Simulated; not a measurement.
## YSb on a mismatched substrate

These are results of DFT PBE, scalar-relativistic, plane waves, PAW, not measurements. Run with 420 eV cutoff, 10×10×8 k-mesh, Gaussian smearing of 0.10 eV, no spin polarisation.

Starting point, cell and atoms relaxed:

```
Y Sb
1.0
     3.10215    3.10215    0.00000
    -3.10215    3.10215    0.00000
     0.00000    0.00000    6.20431
Y Sb
2 2
Direct
  0.50000 0.50000 0.00000
  0.00000 0.00000 0.50000
  0.00000 0.00000 0.00000
  0.50000 0.50000 0.50000
```

The a-b plane is strained alike in both directions, as on a substrate, while c and the atoms relax within the symmetry that the strain leaves. Stress is positive in compression; energies are free energies at the smearing used, per atom. In a metal the modulus and the response of c depend on the k mesh and the smearing, and in simple metals such as Al they can be off by tens of per cent.

```csv
strain (%),c (Å),σ in plane (GPa),ΔE (meV/atom)
-6.0,6.3000,13.84,132.78
-4.0,6.2681,8.12,54.83
-2.0,6.2359,3.59,12.85
+0.0,6.2043,0.03,0.00
+2.0,6.1736,-2.76,10.70
+4.0,6.1445,-4.90,40.27
+6.0,6.1178,-6.51,84.70
```

Get the biaxial modulus twice, from the stresses and from the energies of the innermost pair.

From stress: M = −Δσ/Δε = (3.59 − (-2.76)) / 0.040 = 159 GPa. Two in-plane directions each store σε/2, so the energy density is Mε²: M = (mean ΔE)/(V ε²) = 11.78 meV / (29.853 Å³ × 0.020²) × 0.16022 GPa Å³/meV = 158 GPa. The two agree.

How well does Mε², with M from the stresses, predict the outermost points?

106.5 meV predicted against 132.8 computed at -6.0 %; 106.5 meV predicted against 84.7 computed at +6.0 %. Compression costs more than stretching, the usual sign of bonds that stiffen as they shorten.

How does c respond, and up to what thickness can a film with 1 % or 2 % misfit stay coherent on a thick substrate?

c answers with ε_c = −0.25 ε. In an isotropic solid that ratio is 2ν/(1 − ν), so ν = r/(2 + r) = 0.11. A film of thickness h stores Mε²h per area, 15.9 mJ/m² per nm at 1 %. The Matthews–Blakeslee balance for pure edge misfit dislocations, h = b/(8πf(1 + ν)) × (ln(h/b) + 1), with b taken as the in-plane vector a = 4.39 Å, solved by iteration, gives 5.6 nm at f = 1 % and 2.0 nm at 2 %. This is an isotropic estimate in which the moduli cancel; the real Burgers vector, glide system, anisotropy and slow kinetics can shift it by a factor of a few, mostly upward.

Wall time of the runs with 4 atoms in the input, where recorded: PBE single point, 8.8 s; PBE cell relaxation (6 runs), 64 to 90 s each. They ran on one thread (processor not recorded). Launch command: `dft run input.yaml --threads 1 --pin off --max-ram 1331MiB --backend cpu --events-out ev --progress --plain --runs-dir out`. The times give a sense of scale, and aren't a controlled comparison. The program was a development build.
